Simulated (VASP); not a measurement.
# Sn4Pt: core levels with PBEsol

Sn4Pt:

```
Pt Sn
1.0
     3.21300   -5.69050    0.00000
     3.21300    5.69050    0.00000
     0.00000    0.00000   12.79400
Pt Sn
4 16
Direct
  0.00000 0.00000 0.00000
  0.00000 0.00000 0.50000
  0.50000 0.50000 0.25000
  0.50000 0.50000 0.75000
  0.20200 0.45200 0.08650
  0.20200 0.45200 0.58650
  0.54800 0.79800 0.41350
  0.54800 0.79800 0.91350
  0.70200 0.95200 0.16350
  0.70200 0.95200 0.66350
  0.04800 0.29800 0.33650
  0.04800 0.29800 0.83650
  0.29800 0.04800 0.16350
  0.29800 0.04800 0.66350
  0.95200 0.70200 0.33650
  0.95200 0.70200 0.83650
  0.79800 0.54800 0.08650
  0.79800 0.54800 0.58650
  0.45200 0.20200 0.41350
  0.45200 0.20200 0.91350
```

| Quantity | Value |
| --- | --- |
| Program | VASP 6.6.1 |
| Task | core levels |
| Functional | PBEsol |
| Potentials or basis | VASP PAW PBE potentials, release 64 (Pt, Sn_d) |
| Cutoff | 520 eV |
| k mesh | 9 × 9 × 4 |
| Occupations | methfessel-paxton, width 0.1 eV |
| Spin | no spin polarisation |
| Further INCAR settings | ALGO = Normal; EDIFF = 1e-06; NELECT = 265.0 |

```
Largest force          : 0.835 eV/Å
Band gap on the k mesh : none (metal or under the smearing width)
```

Forces on the atoms (eV/Å):
```
Pt   0.000  0.000  0.000
Pt   0.000  0.000  0.000
Pt   0.000  0.000 -0.002
Pt   0.000  0.000  0.002
Sn   0.662  0.507 -0.029
Sn   0.244  0.280 -0.225
Sn  -0.244  0.280  0.225
Sn  -0.662  0.507  0.029
Sn   0.058  0.508  0.616
Sn   0.266  0.243  0.198
Sn  -0.266  0.243 -0.198
Sn  -0.058  0.508 -0.616
Sn  -0.058 -0.508  0.616
Sn  -0.266 -0.243  0.198
Sn   0.266 -0.243 -0.198
Sn   0.058 -0.508 -0.616
Sn  -0.662 -0.507 -0.029
Sn  -0.244 -0.280 -0.225
Sn   0.244 -0.280  0.225
Sn   0.662 -0.507  0.029
```

Levels at points of the mesh, in eV from the Fermi level:
| k point | band 130 | band 131 | band 132 | band 133 | band 134 | band 135 |
| --- | --- | --- | --- | --- | --- | --- |
| (0.00, 0.00, 0.00) | -1.32 | -1.01 | -0.69 | -0.38 | -0.25 | 0.09 |
| (0.00, 0.00, 0.50) | -1.75 | 0.19 | 0.31 | 0.35 | 0.38 | 0.69 |

Core levels (eV, on the scale of the bands):
```csv
atom,levels
1 Pt,"1s -78423.5, 2s -13793.5, 2p -11953.7, 3s -3256.8, 3p -2721.2, 3d -2141.9, 4s -708.1, 4p -531.3, 4d -317.2, 4f -79.3, 5s -97.3, 5p -49.4"
2 Pt,"1s -78389.7, 2s -13759.3, 2p -11919.6, 3s -3223.2, 3p -2687.7, 3d -2108.1, 4s -683.5, 4p -508.0, 4d -295.0, 4f -58.5, 5s -90.0, 5p -44.1"
3 Pt,"1s -78389.7, 2s -13759.3, 2p -11919.6, 3s -3223.2, 3p -2687.7, 3d -2108.1, 4s -683.5, 4p -508.0, 4d -295.0, 4f -58.5, 5s -90.0, 5p -44.1"
4 Pt,"1s -78389.7, 2s -13759.3, 2p -11919.6, 3s -3223.2, 3p -2687.7, 3d -2108.1, 4s -683.5, 4p -508.0, 4d -295.0, 4f -58.5, 5s -90.0, 5p -44.1"
5 Sn,"1s -28993.9, 2s -4365.4, 2p -3917.0, 3s -831.6, 3p -685.1, 3d -459.9, 4s -120.5, 4p -76.2"
6 Sn,"1s -28993.8, 2s -4365.3, 2p -3917.0, 3s -831.5, 3p -685.1, 3d -459.8, 4s -120.4, 4p -76.2"
```

It took 43 min on 4 MPI ranks on Intel(R) Xeon(R) Platinum 8488C (Sapphire Rapids), on a shared host, peak memory 3.2 GiB a rank.

Caveat: the cell is charged against a uniform background, so pressure and absolute levels hang on convention; the PAW data sets were made with another functional, which shifts forces and pressure a little. The run has no spin-orbit coupling, so splittings on Pt are missing.
